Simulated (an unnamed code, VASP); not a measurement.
Zr5B in VASP and in the unnamed code

```
Zr B
1.0
     3.52105    0.00000    0.00000
     0.00000    3.52105    0.00000
     0.00000    0.00000   26.04211
Zr B
5 1
Direct
  0.50000 0.50000 0.32639
  0.00000 0.00000 0.39400
  0.50000 0.50000 0.46170
  0.00000 0.00000 0.52719
  0.50000 0.50000 0.59621
  0.50000 0.50000 0.68441
```

Alike in both runs: functional PBEsol; k mesh 8 × 8 × 1; occupations gaussian, width 0.1 eV; no spin polarisation.

The unnamed code relaxed the structure, and its values are those at the end. VASP's run is a single point on that final structure, the one shown.

|  | VASP | unnamed code |
| --- | --- | --- |
| version | VASP 6.6.1 | unnamed code |
| potentials or method | VASP PAW PBE potentials, release 64 (Zr_sv, B) | scalar-relativistic, plane waves, PAW |
| plane-wave cutoff (eV) | 520 | 420 |
| valence electrons in the cell | 63 | 63 |

```csv
,VASP,unnamed code,unnamed code less VASP
gap on the k mesh at the Fermi level (eV),none,none,-
rms of the force components (eV/Å),0.106,0.106,+0.0008
"work function, face that differs most (eV)",5.14,5.30,+0.158
```

A gap of «none» marks a metal or a gap that the smearing closes.

Caveats: the PAW data sets were made with another functional, which shifts forces and pressure a little (VASP).
